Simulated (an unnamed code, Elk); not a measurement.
MgTl: levels along high-symmetry lines

```
CELL_PARAMETERS angstrom
3.63500 0.00000 0.00000
0.00000 3.63500 0.00000
0.00000 0.00000 3.63500
ATOMIC_POSITIONS crystal
Mg 0.00000 0.00000 0.00000
Tl 0.50000 0.50000 0.50000
```

Atoms are numbered in the order listed.

The cell is COD entry 1523145, as deposited and not checked against the literature; nothing was relaxed. It is an old determination, and later ones may differ.

No spin–orbit coupling, which matters for the heavy atoms here.

The calculation used Elk 11.2.3 with local patches, DFT, PBE, all-electron APW+lo, Dirac cores, scalar-relativistic bands.

The runs use a Γ-centred 9×9×9 k mesh, Fermi–Dirac smearing of 0.0544 eV, R·Kmax = 8 on the mean sphere radius, lmax = 10, no spin polarisation; Elk's stock basis has no local orbital for empty d or f shells, so empty levels can lie too high; the unnamed code's LAPW agrees with Elk's plain run of this crystal in finding no gap (where the two part, Elk's levels and gaps are left out).

Points in fractions of the reciprocal vectors of this cell: Γ (0, 0, 0), X (0, 0.5, 0), M (0.5, 0.5, 0), R (0.5, 0.5, 0.5). The path joins them by straight lines in the order Γ–X–M–Γ–R–X–R–M; legs that retrace an earlier one aren't tabulated. Energies are in eV from the Fermi level.

Q: Metal or insulator at this level of theory?

A: No gap opens: metallic or semimetallic.

Q: Tabulate bands 12 to 17, counted from the lowest band of the run, along the path.

A: 
```json
{"k (1/Å)": "0.00", "point": "Γ", "band 12": "-11.49", "band 13": "-9.63", "band 14": "2.39", "band 15": "2.39", "band 16": "2.39", "band 17": "3.37"}
{"k (1/Å)": "0.14", "point": "", "band 12": "-11.49", "band 13": "-9.55", "band 14": "1.21", "band 15": "2.48", "band 16": "2.48", "band 17": "3.90"}
{"k (1/Å)": "0.29", "point": "", "band 12": "-11.49", "band 13": "-9.30", "band 14": "-0.40", "band 15": "2.75", "band 16": "2.75", "band 17": "4.25"}
{"k (1/Å)": "0.43", "point": "", "band 12": "-11.48", "band 13": "-8.90", "band 14": "-1.94", "band 15": "3.19", "band 16": "3.19", "band 17": "4.61"}
{"k (1/Å)": "0.58", "point": "", "band 12": "-11.48", "band 13": "-8.35", "band 14": "-3.32", "band 15": "3.75", "band 16": "3.75", "band 17": "5.07"}
{"k (1/Å)": "0.72", "point": "", "band 12": "-11.48", "band 13": "-7.74", "band 14": "-4.43", "band 15": "4.34", "band 16": "4.34", "band 17": "5.59"}
{"k (1/Å)": "0.86", "point": "X", "band 12": "-11.48", "band 13": "-7.40", "band 14": "-4.94", "band 15": "4.65", "band 16": "4.65", "band 17": "5.90"}
{"k (1/Å)": "1.01", "point": "", "band 12": "-11.48", "band 13": "-7.34", "band 14": "-4.84", "band 15": "3.50", "band 16": "4.76", "band 17": "5.15"}
{"k (1/Å)": "1.15", "point": "", "band 12": "-11.51", "band 13": "-7.13", "band 14": "-4.56", "band 15": "1.87", "band 16": "3.71", "band 17": "5.08"}
{"k (1/Å)": "1.30", "point": "", "band 12": "-11.45", "band 13": "-6.78", "band 14": "-4.12", "band 15": "0.31", "band 16": "2.35", "band 17": "5.58"}
{"k (1/Å)": "1.44", "point": "", "band 12": "-11.38", "band 13": "-6.30", "band 14": "-3.55", "band 15": "-1.08", "band 16": "1.12", "band 17": "6.22"}
{"k (1/Å)": "1.58", "point": "", "band 12": "-11.32", "band 13": "-5.78", "band 14": "-2.94", "band 15": "-2.16", "band 16": "0.13", "band 17": "6.87"}
{"k (1/Å)": "1.73", "point": "M", "band 12": "-11.30", "band 13": "-5.50", "band 14": "-2.62", "band 15": "-2.62", "band 16": "-0.33", "band 17": "7.21"}
{"k (1/Å)": "1.87", "point": "", "band 12": "-11.32", "band 13": "-5.80", "band 14": "-2.59", "band 15": "-2.52", "band 16": "0.15", "band 17": "6.83"}
{"k (1/Å)": "2.02", "point": "", "band 12": "-11.38", "band 13": "-6.49", "band 14": "-2.42", "band 15": "-2.22", "band 16": "1.33", "band 17": "5.96"}
{"k (1/Å)": "2.16", "point": "", "band 12": "-11.47", "band 13": "-7.28", "band 14": "-2.08", "band 15": "-1.74", "band 16": "2.85", "band 17": "5.03"}
{"k (1/Å)": "2.30", "point": "", "band 12": "-11.55", "band 13": "-8.02", "band 14": "-1.56", "band 15": "-1.10", "band 16": "4.20", "band 17": "4.49"}
{"k (1/Å)": "2.45", "point": "", "band 12": "-11.53", "band 13": "-8.64", "band 14": "-0.87", "band 15": "-0.33", "band 16": "3.50", "band 17": "5.21"}
{"k (1/Å)": "2.59", "point": "", "band 12": "-11.51", "band 13": "-9.13", "band 14": "-0.01", "band 15": "0.56", "band 16": "2.96", "band 17": "4.92"}
{"k (1/Å)": "2.74", "point": "", "band 12": "-11.50", "band 13": "-9.45", "band 14": "1.01", "band 15": "1.49", "band 16": "2.60", "band 17": "4.48"}
{"k (1/Å)": "2.88", "point": "", "band 12": "-11.49", "band 13": "-9.61", "band 14": "2.09", "band 15": "2.25", "band 16": "2.41", "band 17": "3.66"}
{"k (1/Å)": "2.95", "point": "Γ", "band 12": "-11.49", "band 13": "-9.63", "band 14": "2.39", "band 15": "2.39", "band 16": "2.39", "band 17": "3.37"}
{"k (1/Å)": "3.02", "point": "", "band 12": "-11.49", "band 13": "-9.61", "band 14": "2.13", "band 15": "2.31", "band 16": "2.31", "band 17": "3.67"}
{"k (1/Å)": "3.16", "point": "", "band 12": "-11.50", "band 13": "-9.45", "band 14": "1.23", "band 15": "1.81", "band 16": "1.81", "band 17": "4.91"}
{"k (1/Å)": "3.31", "point": "", "band 12": "-11.52", "band 13": "-9.13", "band 14": "0.43", "band 15": "1.18", "band 16": "1.18", "band 17": "6.39"}
{"k (1/Å)": "3.45", "point": "", "band 12": "-11.55", "band 13": "-8.66", "band 14": "-0.21", "band 15": "0.61", "band 16": "0.61", "band 17": "7.84"}
{"k (1/Å)": "3.59", "point": "", "band 12": "-11.59", "band 13": "-8.04", "band 14": "-0.66", "band 15": "0.14", "band 16": "0.14", "band 17": "6.62"}
{"k (1/Å)": "3.73", "point": "", "band 12": "-11.56", "band 13": "-7.29", "band 14": "-0.94", "band 15": "-0.20", "band 16": "-0.20", "band 17": "5.20"}
{"k (1/Å)": "3.88", "point": "", "band 12": "-11.48", "band 13": "-6.43", "band 14": "-1.05", "band 15": "-0.40", "band 16": "-0.40", "band 17": "3.93"}
{"k (1/Å)": "4.02", "point": "", "band 12": "-11.40", "band 13": "-5.52", "band 14": "-0.99", "band 15": "-0.48", "band 16": "-0.48", "band 17": "2.86"}
{"k (1/Å)": "4.16", "point": "", "band 12": "-11.34", "band 13": "-4.64", "band 14": "-0.77", "band 15": "-0.45", "band 16": "-0.45", "band 17": "2.05"}
{"k (1/Å)": "4.31", "point": "", "band 12": "-11.30", "band 13": "-3.95", "band 14": "-0.46", "band 15": "-0.36", "band 16": "-0.36", "band 17": "1.69"}
{"k (1/Å)": "4.45", "point": "R", "band 12": "-11.29", "band 13": "-3.68", "band 14": "-0.31", "band 15": "-0.31", "band 16": "-0.31", "band 17": "2.01"}
{"k (1/Å)": "4.59", "point": "", "band 12": "-11.30", "band 13": "-3.95", "band 14": "-0.67", "band 15": "-0.29", "band 16": "-0.20", "band 17": "1.59"}
{"k (1/Å)": "4.74", "point": "", "band 12": "-11.32", "band 13": "-4.58", "band 14": "-1.46", "band 15": "-0.15", "band 16": "0.12", "band 17": "1.69"}
{"k (1/Å)": "4.88", "point": "", "band 12": "-11.35", "band 13": "-5.31", "band 14": "-2.33", "band 15": "0.16", "band 16": "0.64", "band 17": "2.09"}
{"k (1/Å)": "5.02", "point": "", "band 12": "-11.40", "band 13": "-5.98", "band 14": "-3.13", "band 15": "0.65", "band 16": "1.33", "band 17": "2.71"}
{"k (1/Å)": "5.17", "point": "", "band 12": "-11.45", "band 13": "-6.55", "band 14": "-3.81", "band 15": "1.33", "band 16": "2.15", "band 17": "3.49"}
{"k (1/Å)": "5.31", "point": "", "band 12": "-11.50", "band 13": "-6.97", "band 14": "-4.35", "band 15": "2.18", "band 16": "3.06", "band 17": "4.16"}
{"k (1/Å)": "5.45", "point": "", "band 12": "-11.50", "band 13": "-7.25", "band 14": "-4.72", "band 15": "3.22", "band 16": "3.94", "band 17": "4.97"}
{"k (1/Å)": "5.60", "point": "", "band 12": "-11.48", "band 13": "-7.39", "band 14": "-4.92", "band 15": "4.34", "band 16": "4.56", "band 17": "5.84"}
{"k (1/Å)": "5.67", "point": "X", "band 12": "-11.48", "band 13": "-7.40", "band 14": "-4.94", "band 15": "4.65", "band 16": "4.65", "band 17": "5.90"}
{"k (1/Å)": "6.89", "point": "R", "band 12": "-11.29", "band 13": "-3.68", "band 14": "-0.31", "band 15": "-0.31", "band 16": "-0.31", "band 17": "2.01"}
{"k (1/Å)": "7.03", "point": "", "band 12": "-11.29", "band 13": "-3.90", "band 14": "-0.59", "band 15": "-0.59", "band 16": "0.09", "band 17": "1.37"}
{"k (1/Å)": "7.16", "point": "", "band 12": "-11.29", "band 13": "-4.35", "band 14": "-1.14", "band 15": "-1.14", "band 16": "0.81", "band 17": "1.08"}
{"k (1/Å)": "7.29", "point": "", "band 12": "-11.29", "band 13": "-4.79", "band 14": "-1.68", "band 15": "-1.68", "band 16": "0.36", "band 17": "2.41"}
{"k (1/Å)": "7.42", "point": "", "band 12": "-11.29", "band 13": "-5.14", "band 14": "-2.13", "band 15": "-2.13", "band 16": "0.02", "band 17": "3.93"}
{"k (1/Å)": "7.56", "point": "", "band 12": "-11.30", "band 13": "-5.37", "band 14": "-2.44", "band 15": "-2.44", "band 16": "-0.20", "band 17": "5.55"}
{"k (1/Å)": "7.69", "point": "", "band 12": "-11.30", "band 13": "-5.49", "band 14": "-2.60", "band 15": "-2.60", "band 16": "-0.31", "band 17": "6.94"}
{"k (1/Å)": "7.76", "point": "M", "band 12": "-11.30", "band 13": "-5.50", "band 14": "-2.62", "band 15": "-2.62", "band 16": "-0.33", "band 17": "7.21"}
```

Wall time with 2 atoms in the input: unnamed code, 13 s, on one thread (processor not recorded). Time covers all that its run computed. The unnamed code was a development build.
